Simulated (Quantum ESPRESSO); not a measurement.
# Ge (P6_3mc) in Quantum ESPRESSO: a series of runs

Runs on Ge. Level: LDA. Tasks: single point, equation of state.

Program: Quantum ESPRESSO 7.5. These are calculated values, not measurements. Logs are shortened: lines on timing, memory, paths and dates and some standing lists are left out, and cuts for length are marked.

## Step 1: The crystal as given

Symmetry: P6_3mc, No. 186, hexagonal system. The conventional cell has a = 4.050 Å, b = 4.050 Å, c = 10.993 Å, α = 90.00°, β = 90.00°, γ = 120.00°. Around Ge (site symmetry 3m) lie 3 Ge at 2.44 Å. Ge (site symmetry 3m) is surrounded by 3 Ge at 2.44 Å.

This isn't the form of Ge at room conditions, which is diamond.

## Step 2: Single point, LDA, 36.71 Å³/atom

pw.in reads:

```
&CONTROL
  calculation = 'scf'
  prefix = 'pwscf'
  outdir = './tmp'
  pseudo_dir = './pseudo'
  tprnfor = .true.
  tstress = .true.
  disk_io = 'nowf'
/
&SYSTEM
  ibrav = 0
  nat = 4
  ntyp = 1
  ecutwfc = 45
  ecutrho = 360
  nbnd = 38
  occupations = 'smearing'
  smearing = 'fd'
  degauss = 0.00367493
/
&ELECTRONS
  conv_thr = 8d-10
  electron_maxstep = 120
  mixing_beta = 0.5
/
ATOMIC_SPECIES
Ge    72.6300 ge_lda_v1.4.uspp.F.UPF
CELL_PARAMETERS angstrom
   3.9677200192    0.0000000000    0.0000000000
  -1.9838600096    3.4361463317    0.0000000000
   0.0000000000    0.0000000000   10.7689417645
ATOMIC_POSITIONS crystal
Ge     0.6666666667    0.3333333333    0.4148480000
Ge     0.3333333333    0.6666666667    0.9148480000
Ge     0.0000000000    0.0000000000    0.4774520000
Ge     0.0000000000    0.0000000000    0.9774520000
K_POINTS automatic
8 8 3 0 0 0
```

Potentials or basis: GBRV 1.5 LDA.

The run is started by

```
> OMP_NUM_THREADS=1 mpirun -n 2 pw.x -nk 2 -in pw.in > pw.out
```

pw.out:

```text
This program is part of the open-source Quantum ESPRESSO suite
     for quantum simulation of materials; please cite
[... 6 lines left out ...]
     using ibrav=0 with symmetry is DISCOURAGED, use correct ibrav instead

     K-points division:     npool     =       2
     Subspace diagonalization in iterative solution of the eigenvalue problem:
     a serial algorithm will be used

     G-vector sticks info
     --------------------
     sticks:   dense  smooth     PW     G-vecs:    dense   smooth      PW
     Sum        1393     691    199               114507    40389    6341

     Using Slab Decomposition

     bravais-lattice index     =            0
     lattice parameter (alat)  =       7.4979  a.u.
     unit-cell volume          =     990.7916 (a.u.)^3
     number of atoms/cell      =            4
     number of atomic types    =            1
     number of electrons       =        56.00
     number of Kohn-Sham states=           38
     kinetic-energy cutoff     =      45.0000  Ry
     charge density cutoff     =     360.0000  Ry
     scf convergence threshold =      8.0E-10
     mixing beta               =       0.5000
     number of iterations used =            8  plain     mixing
     Exchange-correlation=  SLA  PZ   NOGX NOGC
                           (   1   1   0   0   0   0   0)

     celldm(1)=   7.497904  celldm(2)=   0.000000  celldm(3)=   0.000000
     celldm(4)=   0.000000  celldm(5)=   0.000000  celldm(6)=   0.000000

     crystal axes: (cart. coord. in units of alat)
               a(1) = (   1.000000   0.000000   0.000000 )
               a(2) = (  -0.500000   0.866025   0.000000 )
               a(3) = (   0.000000   0.000000   2.714139 )

     reciprocal axes: (cart. coord. in units 2 pi/alat)
               b(1) = (  1.000000  0.577350 -0.000000 )
               b(2) = (  0.000000  1.154701  0.000000 )
               b(3) = (  0.000000 -0.000000  0.368441 )

     PseudoPot. # 1 for Ge read from file:
     ge_lda_v1.4.uspp.F.UPF
     Pseudo is Ultrasoft + core correction, Zval = 14.0
     Generated by new atomic code, or converted to UPF format
     Using radial grid of  873 points,  6 beta functions with:
                l(1) =   0
                l(2) =   0
                l(3) =   1
                l(4) =   1
                l(5) =   2
                l(6) =   2
     Q(r) pseudized with  8 coefficients,  rinner =    1.400   1.400   1.400
                                                       1.400   1.400

     atomic species   valence    mass     pseudopotential
     Ge               14.00    72.63000     Ge( 1.00)

     12 Sym. Ops. (no inversion) found ( 6 have fractional translation)

   Cartesian axes

     site n.     atom                  positions (alat units)
         1        Ge     tau(   1) = (   0.5000000   0.2886751   1.1259549  )
         2        Ge     tau(   2) = (  -0.0000000   0.5773503   2.4830242  )
         3        Ge     tau(   3) = (   0.0000000   0.0000000   1.2958709  )
         4        Ge     tau(   4) = (   0.0000000   0.0000000   2.6529401  )

     number of k points=    20  Fermi-Dirac smearing, width (Ry)=  0.0037
                       cart. coord. in units 2pi/alat
        k(    1) = (   0.0000000   0.0000000   0.0000000), wk =   0.0104167
        k(    2) = (   0.0000000   0.0000000   0.1228137), wk =   0.0208333
        k(    3) = (   0.0000000   0.1443376   0.0000000), wk =   0.0625000
        k(    4) = (   0.0000000   0.1443376   0.1228137), wk =   0.1250000
        k(    5) = (   0.0000000   0.2886751   0.0000000), wk =   0.0625000
        k(    6) = (   0.0000000   0.2886751   0.1228137), wk =   0.1250000
[... 12 lines left out ...]
        k(   19) = (   0.2500000   0.5773503   0.0000000), wk =   0.0625000
        k(   20) = (   0.2500000   0.5773503   0.1228137), wk =   0.1250000

     Dense  grid:   114507 G-vectors     FFT dimensions: (  45,  45, 128)

     Smooth grid:    40389 G-vectors     FFT dimensions: (  36,  36,  90)

     Initial potential from superposition of free atoms

     starting charge      55.9972, renormalised to      56.0000
     Starting wfcs are   36 randomized atomic wfcs +    2 random wfcs

     Self-consistent Calculation

     iteration #  1     ecut=    45.00 Ry     beta= 0.50
     Davidson diagonalization with overlap
     ethr =  1.00E-02,  avg # of iterations =  4.8

     Threshold (ethr) on eigenvalues was too large:
     Diagonalizing with lowered threshold

     Davidson diagonalization with overlap
     ethr =  1.38E-04,  avg # of iterations =  2.6

     total energy              =    -852.16413708 Ry
     estimated scf accuracy    <       0.08044014 Ry

     iteration #  2     ecut=    45.00 Ry     beta= 0.50
     Davidson diagonalization with overlap
     ethr =  1.44E-04,  avg # of iterations =  2.1

     total energy              =    -852.16542904 Ry
     estimated scf accuracy    <       0.00935811 Ry

     iteration #  3     ecut=    45.00 Ry     beta= 0.50
     Davidson diagonalization with overlap
     ethr =  1.67E-05,  avg # of iterations =  4.4

     total energy              =    -852.16605043 Ry
     estimated scf accuracy    <       0.00033333 Ry
[... 19 lines left out ...]
     total energy              =    -852.16607519 Ry
     estimated scf accuracy    <       0.00000010 Ry

     iteration #  7     ecut=    45.00 Ry     beta= 0.50
     Davidson diagonalization with overlap
     ethr =  1.78E-10,  avg # of iterations =  2.0

     total energy              =    -852.16607520 Ry
     estimated scf accuracy    <          7.6E-09 Ry

     iteration #  8     ecut=    45.00 Ry     beta= 0.50
     Davidson diagonalization with overlap
     ethr =  1.36E-11,  avg # of iterations =  2.1

     End of self-consistent calculation

          k = 0.0000 0.0000 0.0000 (  4999 PWs)   bands (ev):

   -21.6169 -21.6169 -21.6168 -21.6168 -21.5514 -21.5514 -21.5514 -21.5514
   -21.5258 -21.5257 -21.4483 -21.4483 -21.3457 -21.3457 -21.3457 -21.3457
   -21.3180 -21.3180 -21.3180 -21.3180  -8.5801  -8.5438  -0.8644  -0.3103
     2.5820   2.5820   2.5944   2.5944   3.6071   3.7759   4.4727   6.9419
     6.9692   6.9692   7.0036   7.0036   9.1460   9.8144

          k = 0.0000 0.0000 0.1228 (  4994 PWs)   bands (ev):

   -21.6168 -21.6168 -21.6168 -21.6168 -21.5514 -21.5514 -21.5514 -21.5514
   -21.5258 -21.5257 -21.4483 -21.4483 -21.3457 -21.3457 -21.3457 -21.3457
   -21.3180 -21.3180 -21.3180 -21.3180  -8.5711  -8.5529  -0.7417  -0.4671
     2.5851   2.5851   2.5913   2.5913   3.6192   3.6792   5.0296   6.1697
     6.9775   6.9775   6.9947   6.9947   9.4463   9.7180

          k = 0.0000 0.1443 0.0000 (  5008 PWs)   bands (ev):
[... 33 lines left out ...]
   -21.6446 -21.6446 -21.6305 -21.6304 -21.5822 -21.5821 -21.5104 -21.5104
   -21.5088 -21.5088 -21.4092 -21.4091 -21.3997 -21.3997 -21.3751 -21.3750
   -21.2982 -21.2981 -21.2653 -21.2653  -7.0648  -7.0339  -3.6157  -3.5929
     1.0826   1.1185   1.1479   1.5865   4.0655   4.2336   4.8091   5.0249
     7.3503   9.3418   9.7265   9.9106  10.2070  10.5207

          k = 0.0000 0.4330 0.1228 (  5051 PWs)   bands (ev):

   -21.6446 -21.6446 -21.6304 -21.6304 -21.5822 -21.5821 -21.5104 -21.5104
   -21.5088 -21.5088 -21.4091 -21.4091 -21.3997 -21.3997 -21.3751 -21.3751
   -21.2982 -21.2982 -21.2653 -21.2653  -7.0571  -7.0417  -3.6101  -3.5986
     1.1258   1.1405   1.1957   1.4460   4.0890   4.1734   4.9035   5.0004
     7.7011   8.6338   9.8364  10.0758  10.2233  10.4474

          k = 0.0000-0.5774 0.0000 (  5058 PWs)   bands (ev):

   -21.6470 -21.6470 -21.6249 -21.6249 -21.5941 -21.5940 -21.5127 -21.5126
   -21.5050 -21.5050 -21.4062 -21.4062 -21.4040 -21.4039 -21.3642 -21.3642
   -21.3033 -21.3032 -21.2602 -21.2601  -6.4284  -6.4117  -4.5559  -4.5406
     0.9482   0.9782   1.6687   1.8855   3.5605   3.8316   4.6008   4.6718
     7.9281   8.4801   9.8077   9.9003  10.3853  10.4610

          k = 0.0000-0.5774 0.1228 (  5048 PWs)   bands (ev):

   -21.6470 -21.6470 -21.6249 -21.6249 -21.5941 -21.5941 -21.5126 -21.5126
   -21.5050 -21.5050 -21.4062 -21.4062 -21.4039 -21.4039 -21.3642 -21.3642
   -21.3033 -21.3032 -21.2601 -21.2601  -6.4242  -6.4159  -4.5522  -4.5446
     0.9556   0.9706   1.7315   1.8419   3.5836   3.7166   4.6309   4.6597
     8.2864   8.6066   9.8741   9.9470  10.0402  10.2687

          k = 0.1250 0.2165 0.0000 (  5034 PWs)   bands (ev):

   -21.6375 -21.6375 -21.6275 -21.6275 -21.5592 -21.5591 -21.5303 -21.5302
   -21.5057 -21.5057 -21.4321 -21.4321 -21.3800 -21.3800 -21.3767 -21.3766
   -21.3019 -21.3019 -21.2806 -21.2806  -8.0495  -8.0142  -1.5083  -1.4204
     0.5006   1.0375   1.4784   1.4931   4.7891   5.8898   5.9388   5.9895
     6.6080   7.1632   8.6074   9.0115   9.0642   9.5379

          k = 0.1250 0.2165 0.1228 (  5047 PWs)   bands (ev):

   -21.6375 -21.6375 -21.6275 -21.6275 -21.5592 -21.5591 -21.5302 -21.5302
   -21.5057 -21.5057 -21.4321 -21.4321 -21.3800 -21.3800 -21.3767 -21.3767
   -21.3019 -21.3019 -21.2806 -21.2806  -8.0407  -8.0231  -1.4841  -1.4402
     0.6086   0.8718   1.4824   1.4900   5.1435   5.6895   5.9897   5.9961
     6.6551   6.9289   8.6527   8.8697   9.0197   9.1181
[... 51 lines left out ...]
   -21.6742 -21.6742 -21.6059 -21.6059 -21.5976 -21.5975 -21.4974 -21.4974
   -21.4643 -21.4643 -21.4306 -21.4306 -21.4186 -21.4186 -21.3595 -21.3595
   -21.3443 -21.3443 -21.2273 -21.2273  -5.8403  -5.8241  -4.9389  -4.9351
    -0.7346  -0.7233   2.4104   2.6608   3.3711   3.4274   7.4915   7.5783
     7.9739   8.0497   8.8159   9.1434  10.2515  10.5104

          k = 0.2500 0.5774 0.1228 (  5071 PWs)   bands (ev):

   -21.6742 -21.6742 -21.6059 -21.6059 -21.5976 -21.5975 -21.4974 -21.4974
   -21.4643 -21.4643 -21.4306 -21.4306 -21.4186 -21.4186 -21.3595 -21.3594
   -21.3443 -21.3443 -21.2273 -21.2273  -5.8362  -5.8281  -4.9381  -4.9362
    -0.7323  -0.7267   2.4897   2.6207   3.3606   3.3804   7.3547   7.4260
     8.0257   8.0347   9.3103   9.7341  10.4073  10.5271

     the Fermi energy is     2.9957 ev

!    total energy              =    -852.16607520 Ry
     estimated scf accuracy    <          7.6E-10 Ry
     smearing contrib. (-TS)   =      -0.00001171 Ry
     internal energy E=F+TS    =    -852.16606350 Ry

     The total energy is F=E-TS. E is the sum of the following terms:
     one-electron contribution =    -776.58500609 Ry
     hartree contribution      =     429.19127464 Ry
     xc contribution           =    -228.77382503 Ry
     ewald contribution        =    -275.99850702 Ry

     convergence has been achieved in   8 iterations

     Forces acting on atoms (cartesian axes, Ry/au):

     atom    1 type  1   force =    -0.00000000   -0.00000000    0.00456559
     atom    2 type  1   force =     0.00000000    0.00000000    0.00456559
     atom    3 type  1   force =     0.00000000    0.00000000   -0.00456559
     atom    4 type  1   force =     0.00000000    0.00000000   -0.00456559

     Total force =     0.009131     Total SCF correction =     0.000198

     Computing stress (Cartesian axis) and pressure

          total   stress  (Ry/bohr**3)                   (kbar)     P=       -9.19
  -0.00005902  -0.00000000   0.00000000           -8.68       -0.00        0.00
  -0.00000000  -0.00005902   0.00000000           -0.00       -8.68        0.00
   0.00000000   0.00000000  -0.00006948            0.00        0.00      -10.22

=------------------------------------------------------------------------------=
   JOB DONE.
=------------------------------------------------------------------------------=
```

Run time: 40 s. Hardware: 2 MPI ranks of Arm Neoverse V1, shared host; peak memory 0.58 GiB.

Results:

* Free energy: -11594.3101 eV
* Pressure: -0.9 GPa
* Largest force: 0.117 eV/Å
* Band gap on the k mesh: 0.70 eV, indirect (least direct gap 0.71 eV)

Caveat: an odd mesh through Γ misses points on the zone boundary, where band edges often lie.

## Step 3: Single point, LDA, 37.49 Å³/atom

Changes to pw.in since step 2:

```diff
@@ -28,5 +28,5 @@
 CELL_PARAMETERS angstrom
-   3.9677200192    0.0000000000    0.0000000000
-  -1.9838600096    3.4361463317    0.0000000000
-   0.0000000000    0.0000000000   10.7689417645
+   3.9956626301    0.0000000000    0.0000000000
+  -1.9978313150    3.4603453426    0.0000000000
+   0.0000000000    0.0000000000   10.8447818813
 ATOMIC_POSITIONS crystal
```

Potentials or basis: GBRV 1.5 LDA.

The run is started by

```
> OMP_NUM_THREADS=1 mpirun -n 2 pw.x -nk 2 -in pw.in > pw.out
```

Run time: 44 s. Hardware: 2 MPI ranks of Arm Neoverse V1, shared host; peak memory 0.6 GiB.

It converged, with:

```
Free energy            : -11594.2876 eV
Pressure               : -1.6 GPa
Largest force          : 0.175 eV/Å
Band gap on the k mesh : 0.69 eV, indirect (least direct gap 0.70 eV)
```

Caveat: an odd mesh through Γ misses points on the zone boundary, where band edges often lie.

## Step 4: Single point, LDA, 38.27 Å³/atom

Changes to pw.in since step 3:

```diff
@@ -28,5 +28,5 @@
 CELL_PARAMETERS angstrom
-   3.9956626301    0.0000000000    0.0000000000
-  -1.9978313150    3.4603453426    0.0000000000
-   0.0000000000    0.0000000000   10.8447818813
+   4.0232197949    0.0000000000    0.0000000000
+  -2.0116098974    3.4842105474    0.0000000000
+   0.0000000000    0.0000000000   10.9195758440
 ATOMIC_POSITIONS crystal
```

The run is started by

```
> OMP_NUM_THREADS=1 mpirun -n 2 pw.x -nk 2 -in pw.in > pw.out
```

Wall time 45 s (2 MPI ranks of Arm Neoverse V1, shared host); peak memory 0.6 GiB.

It converged, with:

```
Free energy            : -11594.2534 eV
Pressure               : -2.1 GPa
Largest force          : 0.225 eV/Å
Band gap on the k mesh : 0.67 eV, indirect (least direct gap 0.69 eV)
```

Caveat: an odd mesh through Γ misses points on the zone boundary, where band edges often lie.

## Step 5: Single point, LDA, 39.05 Å³/atom

Changes to pw.in since step 4:

```diff
@@ -28,5 +28,5 @@
 CELL_PARAMETERS angstrom
-   4.0232197949    0.0000000000    0.0000000000
-  -2.0116098974    3.4842105474    0.0000000000
-   0.0000000000    0.0000000000   10.9195758440
+   4.0504045371    0.0000000000    0.0000000000
+  -2.0252022685    3.5077532247    0.0000000000
+   0.0000000000    0.0000000000   10.9933590000
 ATOMIC_POSITIONS crystal
```

The run is started by

```
> OMP_NUM_THREADS=1 mpirun -n 2 pw.x -nk 2 -in pw.in > pw.out
```

Run time: 45 s. Hardware: 2 MPI ranks of Arm Neoverse V1, shared host; peak memory 0.62 GiB.

Results (log left out):

| Property | Result |
| --- | --- |
| Free energy | -11594.2090 eV |
| Pressure | -2.6 GPa |
| Largest force | 0.271 eV/Å |
| Band gap on the k mesh | 0.55 eV, indirect (least direct gap 0.68 eV) |

Caveat: an odd mesh through Γ misses points on the zone boundary, where band edges often lie.

## Step 6: Single point, LDA, 39.83 Å³/atom

Changes to pw.in since step 5:

```diff
@@ -28,5 +28,5 @@
 CELL_PARAMETERS angstrom
-   4.0504045371    0.0000000000    0.0000000000
-  -2.0252022685    3.5077532247    0.0000000000
-   0.0000000000    0.0000000000   10.9933590000
+   4.0772291900    0.0000000000    0.0000000000
+  -2.0386145949    3.5309840555    0.0000000000
+   0.0000000000    0.0000000000   11.0661648237
 ATOMIC_POSITIONS crystal
```

Potentials or basis: GBRV 1.5 LDA.

The run is started by

```
> OMP_NUM_THREADS=1 mpirun -n 2 pw.x -nk 2 -in pw.in > pw.out
```

Run time: 45 s. Hardware: 2 MPI ranks of Arm Neoverse V1, shared host; peak memory 0.62 GiB.

The run converged. Its results:

```
Free energy            : -11594.1553 eV
Pressure               : -3.1 GPa
Largest force          : 0.314 eV/Å
Band gap on the k mesh : 0.44 eV, indirect (least direct gap 0.58 eV)
```

Caveat: an odd mesh through Γ misses points on the zone boundary, where band edges often lie.

## Step 7: Single point, LDA, 40.61 Å³/atom

Changes to pw.in since step 6:

```diff
@@ -28,5 +28,5 @@
 CELL_PARAMETERS angstrom
-   4.0772291900    0.0000000000    0.0000000000
-  -2.0386145949    3.5309840555    0.0000000000
-   0.0000000000    0.0000000000   11.0661648237
+   4.1037054460    0.0000000000    0.0000000000
+  -2.0518527230    3.5539131659    0.0000000000
+   0.0000000000    0.0000000000   11.1380250504
 ATOMIC_POSITIONS crystal
```

The run is started by

```
> OMP_NUM_THREADS=1 mpirun -n 2 pw.x -nk 2 -in pw.in > pw.out
```

Wall time 45 s (2 MPI ranks of Arm Neoverse V1, shared host); peak memory 0.64 GiB.

It converged, with:

```
Free energy            : -11594.0938 eV
Pressure               : -3.4 GPa
Largest force          : 0.354 eV/Å
Band gap on the k mesh : 0.34 eV, indirect (least direct gap 0.49 eV)
```

Caveat: an odd mesh through Γ misses points on the zone boundary, where band edges often lie.

## Step 8: Single point, LDA, 41.39 Å³/atom

Changes to pw.in since step 7:

```diff
@@ -28,5 +28,5 @@
 CELL_PARAMETERS angstrom
-   4.1037054460    0.0000000000    0.0000000000
-  -2.0518527230    3.5539131659    0.0000000000
-   0.0000000000    0.0000000000   11.1380250504
+   4.1298444020    0.0000000000    0.0000000000
+  -2.0649222010    3.5765501658    0.0000000000
+   0.0000000000    0.0000000000   11.2089697979
 ATOMIC_POSITIONS crystal
```

The run is started by

```
> OMP_NUM_THREADS=1 mpirun -n 2 pw.x -nk 2 -in pw.in > pw.out
```

Run time: 47 s. Hardware: 2 MPI ranks of Arm Neoverse V1, shared host; peak memory 0.64 GiB.

The run converged. Its results:

```yaml
Free_energy: -11594.0255 eV
Pressure: -3.8 GPa
Largest_force: 0.393 eV/Å
Band_gap_on_the_k_mesh: 0.25 eV, indirect (least direct gap 0.41 eV)
```

Caveat: an odd mesh through Γ misses points on the zone boundary, where band edges often lie.

## Step 9: Equation of state, LDA

Potentials or basis: GBRV 1.5 LDA.

No new run: the results of the series are fitted here.

Results:

| Quantity | Value |
| --- | --- |
| Equilibrium volume | 35.84 Å³/atom (rough: see the caveat) |
| Bulk modulus at fixed shape and positions | 37 GPa (rough) |

Energy against volume, from the lowest point:
```tsv
volume (Å³/atom)	energy (meV/atom)
36.705	0.00
37.486	5.62
38.267	14.17
39.048	25.29
39.829	38.70
40.610	54.07
41.391	71.15
```

Caveat: the minimum lies near or beyond the end of the volumes run; the cell was scaled at fixed shape and fractional positions, which overstates the stiffness of a crystal with free parameters, most of all of layers and chains.
